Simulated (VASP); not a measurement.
# Bi2TeSe2 (Skippenite) (R-3m) in VASP: relaxation of cell and atoms with LDA

Aim: the relaxation of cell and atoms of Bi2TeSe2 (Skippenite) with LDA.

Program: VASP 6.6.1. These are calculated values, not measurements. Logs are shortened: lines on timing, memory, paths and dates and some standing lists are left out, and cuts for length are marked.

## (1) Starting point

The structure is trigonal, space group R-3m (No. 166). The conventional cell has a = 4.183 Å, b = 4.183 Å, c = 29.137 Å, α = 90.00°, β = 90.00°, γ = 120.00°. Around Bi (site symmetry 3m) lie 3 Se at 2.93 Å and 3 Te at 3.06 Å. Te (site symmetry -3m) has 6 Bi at 3.06 Å as nearest neighbours. Around Se (site symmetry 3m) lie 3 Bi at 2.93 Å.

## (2) Relaxation of cell and atoms, LDA

INCAR

```
  ALGO = Normal
  EDIFF = 1E-6
  EDIFFG = -0.02
  ENCUT = 600
  GGA = CA
  IBRION = 2
  ISIF = 3
  ISMEAR = 0
  KPAR = 2
  LASPH = True
  LCHARG = False
  LREAL = False
  LWAVE = False
  NELM = 100
  NSW = 40
  PREC = Accurate
  SIGMA = 0.02
```

KPOINTS

```
k-points
0
Gamma
  6 6 6
```

POSCAR

```
Bi2TeSe2
1.0
    2.0915000000      1.2075280880      9.7123333333
   -2.0915000000      1.2075280880      9.7123333333
    0.0000000000     -2.4150561760      9.7123333333
Bi Te Se
2 1 2
Direct
    0.6019400000      0.6019400000      0.6019400000
    0.3980600000      0.3980600000      0.3980600000
    0.0000000000      0.0000000000      0.0000000000
    0.7884000000      0.7884000000      0.7884000000
    0.2116000000      0.2116000000      0.2116000000
```

Potentials or basis: VASP PAW LDA potentials, release 64 (Bi_d, Te, Se).

Launch:

```sh
$ cat potpaw_LDA.64/Bi_d/POTCAR potpaw_LDA.64/Te/POTCAR potpaw_LDA.64/Se/POTCAR > POTCAR
$ mpirun -np 2 vasp_std > vasp.out
```

OUTCAR:

```text
EDIFF = 1E-6
   EDIFFG = -0.02
   ENCUT = 600
   GGA = CA
   IBRION = 2
   ISIF = 3
   ISMEAR = 0
   LASPH = True
   LREAL = False
   NELM = 100
   NSW = 40
   PREC = Accurate

 ion  position               nearest neighbor table
   1  0.602  0.602  0.602-   5 2.93   5 2.93   5 2.93   3 3.06   3 3.06   3 3.06
   2  0.398  0.398  0.398-   4 2.93   4 2.93   4 2.93   3 3.06   3 3.06   3 3.06
   3  0.000  0.000  0.000-   1 3.06   2 3.06   1 3.06   1 3.06   2 3.06   2 3.06
   4  0.788  0.788  0.788-   2 2.93   2 2.93   2 2.93
   5  0.212  0.212  0.212-   1 2.93   1 2.93   1 2.93

  LATTYP: Found a trigonal (rhomboedric) cell.
 ALAT       =    10.0080924811
 COS(alpha) =     0.9126539814

  Lattice vectors:

 A1 = (   2.0915000000,   1.2075280880,   9.7123333333)
 A2 = (  -2.0915000000,   1.2075280880,   9.7123333333)
 A3 = (   0.0000000000,  -2.4150561760,   9.7123333333)

Analysis of symmetry for initial positions (statically):
=====================================================================
 Subroutine PRICEL returns:
 Original cell was already a primitive cell.

 Routine SETGRP: Setting up the symmetry group for a
 trigonal (rhombohedral) supercell.

 Subroutine GETGRP returns: Found 12 space group operations
 (whereof 12 operations were pure point group operations)
 out of a pool of 12 trial point group operations.

The static configuration has the point symmetry D_3d.

Analysis of symmetry for dynamics (positions and initial velocities):
=====================================================================
 Subroutine PRICEL returns:
 Original cell was already a primitive cell.

 Routine SETGRP: Setting up the symmetry group for a
 trigonal (rhombohedral) supercell.

 Subroutine GETGRP returns: Found 12 space group operations
 (whereof 12 operations were pure point group operations)
 out of a pool of 12 trial point group operations.

The dynamic configuration has the point symmetry D_3d.

 Subroutine INISYM returns: Found 12 space group operations
 (whereof 12 operations are pure point group operations),
 and found     1 'primitive' translations

----------------------------------------------------------------------------------------

                                     Primitive cell

  volume of cell :     147.1736

  direct lattice vectors                    reciprocal lattice vectors
     2.091500000  1.207528088  9.712333333     0.239062874  0.138023014  0.034320623
[... 116 lines left out ...]
   LORBIT       =      0    0 simple, 1 ext, 2 COOP (PROOUT), +10 PAW based schemes
   GGA     = CA    functional components
   LHFCALC =     F    Hartree Fock is set to
   AEXX    =    0.0000 exact exchange contribution
   IVDW    =     0    specifies the selected vdW correction
   LEPSILON=     F    determine dielectric tensor
   LRPA    =     F    only Hartree local field effects (RPA)
 conjugate gradient relaxation of ions
 non-spin polarized calculation
 Gauss-broadening in eV      SIGMA  =   0.02
  energy-cutoff  :      600.00
  volume of cell :      147.17
 maximum number of plane-waves:      4958
   NGX = 39   NGY = 39   NGZ = 39

--------------------------------------- Ionic step        1  -------------------------------------------

 number of electron      47.9999996 magnetization

 Free energy of the ion-electron system (eV)
  ---------------------------------------------------
  ext. energy  EPLUGINS =         0.00000000
  ---------------------------------------------------
  free energy    TOTEN  =       -22.33575751 eV

  energy without entropy =      -22.33575751  energy(sigma->0) =      -22.33575751

------------------------ aborting loop because EDIFF is reached ----------------------------------------

  FORCE on cell =-STRESS in cart. coord.  units (eV):
  Direction    XX          YY          ZZ          XY          YZ          ZX
  --------------------------------------------------------------------------------------
  -------------------------------------------------------------------------------------
  Total        0.4846917      0.4846917      0.5999466      0.0000000      0.0000000      0.0000000
  in kB        5.2765036      5.2765036      6.5312034      0.0000000      0.0000000      0.0000000
  external PRESSURE =       5.6947369 kB  Pullay stress =       0.0000000 kB
[... 98 lines left out ...]
  FREE ENERGIE OF THE ION-ELECTRON SYSTEM (eV)
  ---------------------------------------------------
  free  energy   TOTEN  =       -22.6156184560 eV

  energy  without entropy=      -22.6156184560  energy(sigma->0) =      -22.61561846

[... ionic steps 4 to 13 ...]

--------------------------------------- Ionic step       14  -------------------------------------------

 number of electron      48.0000004 magnetization

------------------------ aborting loop because EDIFF is reached ----------------------------------------
[... 73 lines left out ...]
--------------------------------------- Ionic step       16  -------------------------------------------

 number of electron      48.0000001 magnetization

 Free energy of the ion-electron system (eV)
  ---------------------------------------------------
  ext. energy  EPLUGINS =         0.00000000
  ---------------------------------------------------
  free energy    TOTEN  =       -22.67371141 eV

  energy without entropy =      -22.67371141  energy(sigma->0) =      -22.67371141

 E-fermi :   5.8965     XC(G=0):  -9.9301

 val. band max:        5.7721657264   @ k =   0.0000   0.0000   0.0000
 cond. band min:       6.1822577569   @ k =   0.0000   0.0000   0.0000
 fundamental gap:      0.4100920305
 Fermi energy:         5.8964516531

 k-point     1 :       0.0000    0.0000    0.0000
  band No.  band energies     occupation
      1     -17.3302      2.00000
      2     -17.3302      2.00000
      3     -17.3286      2.00000
      4     -17.3286      2.00000
      5     -17.3173      2.00000
      6     -17.3151      2.00000
[... 733 lines left out ...]
     27       7.5500      0.00000
     28       9.3078      0.00000

 [... further k-points ...]

------------------------ aborting loop because EDIFF is reached ----------------------------------------

  FORCE on cell =-STRESS in cart. coord.  units (eV):
  Direction    XX          YY          ZZ          XY          YZ          ZX
  --------------------------------------------------------------------------------------
  -------------------------------------------------------------------------------------
  Total        0.0133179      0.0133179     -0.0442849      0.0000000     -0.0000000      0.0000000
  in kB        0.1476092      0.1476092     -0.4908339      0.0000000     -0.0000000      0.0000000
  external PRESSURE =      -0.0652051 kB  Pullay stress =       0.0000000 kB
[... 20 lines left out ...]
  FREE ENERGIE OF THE ION-ELECTRON SYSTEM (eV)
  ---------------------------------------------------
  free  energy   TOTEN  =       -22.6737114103 eV

  energy  without entropy=      -22.6737114103  energy(sigma->0) =      -22.67371141

 reached required accuracy - stopping structural energy minimisation
```

CONTCAR:

```text
Bi2TeSe2
   1.00000000000000
     2.0972384811871860    1.2108412016581032    9.4873544378752506
    -2.0972384811871860    1.2108412016581032    9.4873544378752506
     0.0000000000000000   -2.4216824033162063    9.4873544378752506
  Bi              Te              Se
     2     1     2
Direct
     0.5933150076340039    0.5933150076340039    0.5933150076340039
     0.4066849923659962    0.4066849923659962    0.4066849923659962
     0.0000000000000000    0.0000000000000000    0.0000000000000000
     0.7934371686113506    0.7934371686113506    0.7934371686113506
     0.2065628313886494    0.2065628313886494    0.2065628313886494

  0.00000000E+00  0.00000000E+00  0.00000000E+00
  0.00000000E+00  0.00000000E+00  0.00000000E+00
  0.00000000E+00  0.00000000E+00  0.00000000E+00
  0.00000000E+00  0.00000000E+00  0.00000000E+00
  0.00000000E+00  0.00000000E+00  0.00000000E+00
```

It took 33 min on 2 MPI ranks of Intel Xeon 6975P-C (Granite Rapids), shared host; peak memory 0.84 GiB.

Results:

```yaml
Free_energy: -22.6737 eV
Relaxed_volume: 28.91 Å³/atom
Relaxed_cell: a = 9.792 Å, b = 9.792 Å, c = 9.792 Å, α = 24.74°, β = 24.74°, γ = 24.74°
Space_group_after_relaxing_to_0.05_Å: R-3m (No. 166)
Energy_gained_by_relaxing: 67.6 meV/atom
Ionic_steps: 16
Pressure_after_relaxing: 0.0 GPa
Largest_force_after_relaxing: 0.018 eV/Å
Band_gap_on_the_k_mesh: 0.41 eV, direct
```

Forces in eV/Å, atoms in the order of the input:
```
Bi   0.000  0.000  0.018
Bi   0.000  0.000 -0.018
Te   0.000  0.000  0.000
Se   0.000  0.000  0.004
Se   0.000  0.000 -0.004
```

Step by step:
```
step  energy change (eV)  largest force (eV/Å)  pressure (GPa)  volume (Å³)
   1              0.0000                1.7674            0.57       147.17
   2             -0.2370                0.7312           -0.03       149.41
   3             -0.2799                0.1892           -0.18       150.81
   4             -0.2800                0.2095           -0.18       150.90
   5             -0.2876                0.2124           -0.02       150.11
   6             -0.2954                0.2184            0.43       148.23
   7             -0.3000                0.1440            0.12       148.62
   8             -0.3006                0.0963           -0.75       149.58
   9             -0.3021                0.0613           -0.43       149.15
  10             -0.3064                0.0764           -0.36       148.69
  11             -0.3175                0.1250           -0.30       147.29
  12             -0.3285                0.2070           -0.04       144.49
  13             -0.3357                0.0489            0.35       143.76
  14             -0.3361                0.0281            0.46       143.54
  15             -0.3361                0.0381           -0.45       145.57
  16             -0.3380                0.0179           -0.01       144.55
```

Final structure:
```xyz
5
Lattice="2.0972 1.2108 9.4874 -2.0972 1.2108 9.4874 0.0000 -2.4217 9.4874" Properties=species:S:1:pos:R:3 pbc="T T T"
Bi    0.0000    0.0000   16.8870
Bi    0.0000    0.0000   11.5751
Te    0.0000    0.0000    0.0000
Se    0.0000    0.0000   22.5829
Se    0.0000    0.0000    5.8792
```

Levels at points of the mesh, in eV from the valence-band top:
```tsv
k point	band 20	band 21	band 22	band 23	band 24	band 25	band 26	band 27	band 28
(0.00, 0.00, 0.00)	-1.87	-1.87	-0.77	-0.77	0.00	0.41	1.00	1.00	2.19
(0.50, 0.00, 0.00)	-3.23	-3.22	-2.42	-0.95	-0.41	0.64	1.47	2.90	2.99
(0.50, 0.50, 0.00)	-2.66	-2.05	-1.83	-1.51	-0.90	1.17	1.62	2.41	2.96
(0.50, 0.50, 0.50)	-1.79	-1.79	-0.92	-0.92	-0.34	0.79	1.51	1.51	2.03
```

Caveat: spin-orbit coupling is left out, which as a rule narrows the gap of such compounds by several tenths of an eV. Zero-point motion and thermal expansion aren't in these numbers.

## (3) For comparison

An earlier run on the cell as given: functional PBE; potentials or basis VASP PAW PBE potentials, release 64 (Bi_d, Te, Se); cutoff 520 eV; k mesh 7 × 7 × 7; occupations fermi-dirac, width 0.05 eV; no spin polarisation.

- Pressure: 4.7 GPa
- Largest force: 1.848 eV/Å
- Band gap on the k mesh: 0.49 eV, direct
